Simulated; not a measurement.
# PbSeO₃, space group P2_1/m: a single point from a YAML input

Run with an electronic-structure code through its Python package.

Contents of `input.yaml`:
```yaml
crystal:
  lattice:
    - [4.552, 0.0, 0.0]
    - [0.0, 5.525, 0.0]
    - [-1.872771, 0.0, 6.36313]
  atoms:
    - { symbol: Pb, position: [0.6389, 0.25, 0.3018] }
    - { symbol: Pb, position: [0.3611, 0.75, 0.6982] }
    - { symbol: Se, position: [0.0859, 0.75, 0.1622] }
    - { symbol: Se, position: [0.9141, 0.25, 0.8378] }
    - { symbol: O, position: [0.7068, 0.75, 0.1267] }
    - { symbol: O, position: [0.2932, 0.25, 0.8733] }
    - { symbol: O, position: [0.1991, 0.5144, 0.3322] }
    - { symbol: O, position: [0.8009, 0.0144, 0.6678] }
    - { symbol: O, position: [0.8009, 0.4856, 0.6678] }
    - { symbol: O, position: [0.1991, 0.9856, 0.3322] }
kpoints:
  mp_grid: { kspacing: 0.4 }
hamiltonian:
  xc: pbesol
scf:
  occupations: { method: fixed }
basis:
  ecutwfc: "38 Ry"
output:
  stress: true
  eigenvalues: true
```

Script `yaml_run_pbseo3.py`:
```python
"""Run a YAML input for PbSeO3 from Python."""

import warnings

import dft as az
import numpy as np

warnings.simplefilter("ignore", az.DeckWarning)

out = az.Session.from_deck("input.yaml").plan().execute()
rep = out.report

energy = rep["free_energy_ev"]
print("PbSeO3: {:.6f} eV = {:.6f} Ry = {:.6f} Ha".format(energy, energy / 13.605693, energy / 27.211386))
print("Fermi level {:.4f} eV, {} k-points, {} symmetry operations".format(rep["fermi_energy_ev"], rep["n_kpoints"], rep["n_symmetry_ops"]))

# the stress is positive in compression
stress = np.array(rep["stress_gpa"])
print(f"pressure {np.trace(stress) / 3:.3f} GPa")
print(np.round(stress, 3) + 0.0)

used = rep["setup"]
print("cutoffs (eV):", used["ecut_ev"], used["ecutrho_ev"], " FFT grid:", used["fft_dense"])
print("cell volume {:.3f} A^3, {} symmetry operations".format(used["cell_volume_ang3"], used["n_sym_ops"]))

print("energy terms (eV)")
for term, value in rep["components"].items():
    if abs(value) > 1e-9:
        print(f"  {term:26s} {value:16.5f}")
```

Running `python yaml_run_pbseo3.py` prints:
```text
PbSeO3: -37718.662936 eV = -2772.270618 Ry = -1386.135309 Ha
Fermi level 7.0081 eV, 14 k-points, 4 symmetry operations
pressure 0.790 GPa
[[1.15  0.    0.756]
 [0.    1.118 0.   ]
 [0.756 0.    0.102]]
cutoffs (eV): 517.016338673772 2068.065354695088  FFT grid: [36, 45, 50]
cell volume 160.031 A^3, 4 symmetry operations
energy terms (eV)
  e_band                          -1006.78835
  e_kinetic                        1850.63664
  e_local                         -9752.15757
  e_nonlocal                       -173.90520
  e_hartree                        4270.18745
  e_xc                            -1079.46899
  e_vxc                           -1018.95474
  e_paw                          -25162.59421
  e_vpaw                           -452.78822
  e_augmentation_tail                 0.00435
  e_ewald                         -7673.71826
  e_core_change                       2.35286
```

Caveats:
- Absolute energies stand on the zero of these potentials, so only differences at equal settings mean something. A total without «per atom» is that of the cell as typed.
- The energy terms are those on the plane-wave grid, with the one-centre PAW part apart; e_band, e_vxc and e_vpaw aren't summands of the total.
- Only differences from the Fermi energy are physical; the zero of the scale is a convention.
- Pressure is positive in compression.
- The starting cell is as deposited in a crystallographic database; the results hold for this polymorph, which needn't be the stable one.
- Gaps and levels are Kohn-Sham values on a finite set of k-points, without spin-orbit coupling.
- Run time: 13 s on 1 thread of Arm Neoverse V2 (shared host), peak memory 0.56 GiB.

(Lines on the test bed's own set-up are left out of the output.)
